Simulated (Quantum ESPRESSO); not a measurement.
## CrSBr: band structure with LDA

**The experiment to reproduce.**

From “Large Exciton Binding Energy in the Bulk van der Waals Magnet CrSBr”, 2024, arxiv:2403.13897, for a bulk crystal of CrSBr: band gap 1.5 ± 0.2 eV.

Crystal: CrSBr.

```
Br Cr S
1.0
     3.54046    0.00000    0.00000
     0.00000    4.75547    0.00000
     0.00000    0.00000    8.39404
Br Cr S
2 2 2
Direct
  0.50000 0.50000 0.33404
  0.00000 0.00000 0.66596
  0.00000 0.50000 0.12126
  0.50000 0.00000 0.87874
  0.00000 0.00000 0.07050
  0.50000 0.50000 0.92950
```

The cell is a database's computed one.

```
Program                     : Quantum ESPRESSO 7.5
Task                        : band structure
Functional                  : LDA
Potentials or basis         : GBRV 1.5 LDA
Cutoff                      : 612 eV
Density cutoff              : 4898 eV
k mesh                      : 8 × 6 × 3
Occupations                 : fermi-dirac, width 0.05 eV
Spin                        : collinear spin, ferromagnetic start
Starting moments            : [0.0, 0.0, 3.0, 3.0, 0.0, 0.0] μB
Form of the LDA correlation : PZ81
Mixing beta                 : 0.3
Most SCF iterations         : 120
SCF threshold               : 1.2e-09 Ry
```

```
Pressure                                              : -5.2 GPa
Largest force                                         : 0.488 eV/Å
Band gap on the k mesh                                : 0.12 eV, direct
Band gap along the path                               : 0.07 eV, direct
Net moment                                            : 6.00 μB per cell
Absolute moment                                       : 6.57 μB per cell
Site moments                                          : Br +0.02; Cr +2.70; S -0.09 μB
Valence electrons inside the program's atomic spheres : Br 4.74; Cr 11.87; S 4.08
```

Forces in eV/Å, atoms in the order of the input:
```
Br   0.000  0.000 -0.414
Br   0.000  0.000  0.414
Cr   0.000  0.000 -0.181
Cr   0.000  0.000  0.181
S    0.000  0.000 -0.488
S    0.000  0.000  0.488
```

Stress tensor (GPa, compression positive):
```
-5.57  0.00  0.00
 0.00 -5.34  0.00
 0.00  0.00 -4.73
```

Levels at the corners of the path, in eV from the valence-band top:
Spin up:
```csv
point,band 26,band 27,band 28,band 29,band 30,band 31,band 32,band 33,band 34,band 35
Γ,-1.07,-1.05,-0.91,-0.33,-0.19,0.19,0.27,1.55,1.68,4.29
X,-1.04,-0.86,-0.86,-0.56,-0.56,0.15,0.15,1.51,1.51,4.78
S,-1.08,-0.82,-0.82,-0.54,-0.54,1.67,1.67,2.14,2.14,5.40
Y,-1.25,-0.62,-0.62,-0.47,-0.47,1.86,1.86,2.11,2.11,5.08
Γ,-1.07,-1.05,-0.91,-0.33,-0.19,0.19,0.27,1.55,1.68,4.29
Z,-1.13,-1.05,-1.01,-0.54,0.00,0.07,0.38,1.63,1.65,4.85
U,-1.06,-0.86,-0.86,-0.54,-0.54,0.16,0.16,1.51,1.51,5.49
R,-1.10,-0.84,-0.84,-0.59,-0.59,1.57,1.57,2.06,2.06,6.16
T,-1.22,-0.63,-0.63,-0.57,-0.57,1.85,1.85,2.03,2.03,5.58
Z,-1.13,-1.05,-1.01,-0.54,0.00,0.07,0.38,1.63,1.65,4.85
Y,-1.25,-0.62,-0.62,-0.47,-0.47,1.86,1.86,2.11,2.11,5.08
T,-1.22,-0.63,-0.63,-0.57,-0.57,1.85,1.85,2.03,2.03,5.58
U,-1.06,-0.86,-0.86,-0.54,-0.54,0.16,0.16,1.51,1.51,5.49
X,-1.04,-0.86,-0.86,-0.56,-0.56,0.15,0.15,1.51,1.51,4.78
S,-1.08,-0.82,-0.82,-0.54,-0.54,1.67,1.67,2.14,2.14,5.40
R,-1.10,-0.84,-0.84,-0.59,-0.59,1.57,1.57,2.06,2.06,6.16
```
Spin down:
```
point  band 22  band 23  band 24  band 25  band 26  band 27
    Γ    -1.38    -0.86    -0.79     0.74     0.82     0.97
    X    -2.23    -1.99    -1.99     1.03     1.03     1.64
    S    -2.72    -2.06    -2.06     1.31     1.31     1.80
    Y    -1.88    -1.82    -1.82     0.84     0.84     1.66
    Γ    -1.38    -0.86    -0.79     0.74     0.82     0.97
    Z    -2.07    -0.95    -0.85     0.79     0.82     0.96
    U    -2.24    -2.00    -2.00     1.07     1.07     1.61
    R    -2.85    -1.97    -1.97     1.28     1.28     1.73
    T    -1.87    -1.28    -1.28     0.83     0.83     1.65
    Z    -2.07    -0.95    -0.85     0.79     0.82     0.96
    Y    -1.88    -1.82    -1.82     0.84     0.84     1.66
    T    -1.87    -1.28    -1.28     0.83     0.83     1.65
    U    -2.24    -2.00    -2.00     1.07     1.07     1.61
    X    -2.23    -1.99    -1.99     1.03     1.03     1.64
    S    -2.72    -2.06    -2.06     1.31     1.31     1.80
    R    -2.85    -1.97    -1.97     1.28     1.28     1.73
```

Wall time 9.1 min on 2 MPI ranks on Arm Neoverse V1, on a shared host, peak memory 0.82 GiB a rank.

Measured gap of CrSBr: 1.5 eV (quoted in “Large Exciton Binding Energy in the Bulk van der Waals Magnet CrSBr”, 2024, arxiv:2403.13897). This calculation gives 0.07 eV (-1.43 eV). So large a miss can be the level of theory's own, or it may mean another phase, state or a wrong row. Spin-orbit coupling on Br is left out. The value is that of LDA, without temperature or zero-point motion. Semilocal functionals fall short of measured gaps as a rule. The run's magnetic order (collinear spin, ferromagnetic start) needn't be the measured crystal's. The cell is a database's relaxed one, not the measured one, which moves gaps too.

Caveat: only a ferromagnetic start was run, and an antiferromagnetic order may lie lower in energy.
